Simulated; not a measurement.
Method: DFT PBE, scalar-relativistic, plane waves, PAW. Settings: cutoff 420 eV, Γ-centred meshes spaced at most about 0.3 Å⁻¹, and about 0.25 Å⁻¹ or finer for metals (2π included), Gaussian smearing. No spin polarisation.

Temperature and zero-point effects are left out.

Question: Which of these relaxed structures of Ga2O3 is the lowest in energy?
A.

Space group Imm2 (No. 44). a = 3.163 Å, b = 10.001 Å, c = 4.748 Å, α = 90.00°, β = 90.00°, γ = 90.00°
| atom | site | symmetry | x | y | z |
| --- | --- | --- | --- | --- | --- |
| Ga | 4d | m.. | 0.5000 | 0.1640 | 0.5018 |
| O | 4d | m.. | 0.0000 | 0.2110 | 0.6964 |
| O | 2b | mm2 | 0.5000 | 0.0000 | 0.3536 |

B.

Space group R-3m:H (No. 166). a = 6.079 Å, b = 6.079 Å, c = 12.338 Å, α = 90.00°, β = 90.00°, γ = 120.00°
```json
{"atom": "Ga", "site": "6c", "symmetry": "3m", "x": "0.3333", "y": "0.6667", "z": "0.9976"}
{"atom": "O", "site": "9e", "symmetry": ".2/m", "x": "0.1667", "y": "0.3333", "z": "0.3333"}
```

C.

Space group Immm (No. 71). a = 2.939 Å, b = 3.926 Å, c = 9.285 Å, α = 90.00°, β = 90.00°, γ = 90.00°
```
atom  site  symmetry       x       y       z
  Ga    4i       mm2  0.0000  0.0000  0.6543
   O    2d       mmm  0.0000  0.5000  0.0000
   O    4j       mm2  0.0000  0.5000  0.6990
```

D.

Space group I4/mmm (No. 139). a = 4.337 Å, b = 4.337 Å, c = 7.033 Å, α = 90.00°, β = 90.00°, γ = 90.00°
| atom | site | symmetry | x | y | z |
| --- | --- | --- | --- | --- | --- |
| Ga | 4c | mmm. | 0.0000 | 0.5000 | 0.0000 |
| O | 2a | 4/mmm | 0.0000 | 0.0000 | 0.0000 |
| O | 4d | -4m2 | 0.0000 | 0.5000 | 0.2500 |

Answer: A. The next of these, C, lies 49 meV/atom higher. Counting O atoms around Ga (those within 1.25 times the shortest such distance or 1.15 times the sum of covalent radii; a plus sign parts nearer from farther groups): A has Ga 4; C has Ga 6; B has Ga 3; D has Ga 2+2. All come from invented guesses. Shaken at random and relaxed again, A came back. Shaken at random and relaxed again, C came back. The lowest form computed isn't among them: it has space group C2/m (No. 12), 11.0 Å³/atom, is reached from a Materials Project cell and lies 75 meV/atom below the best shown.

No dispersion correction is applied, so the spacing and binding between layers, chains or molecules are poorly described (R-3m), and this can change margins and order among such cells. Cells without such a test can be saddle points. Some structure types and database cells were kept out of the candidates from the start, so a known form may be missing.
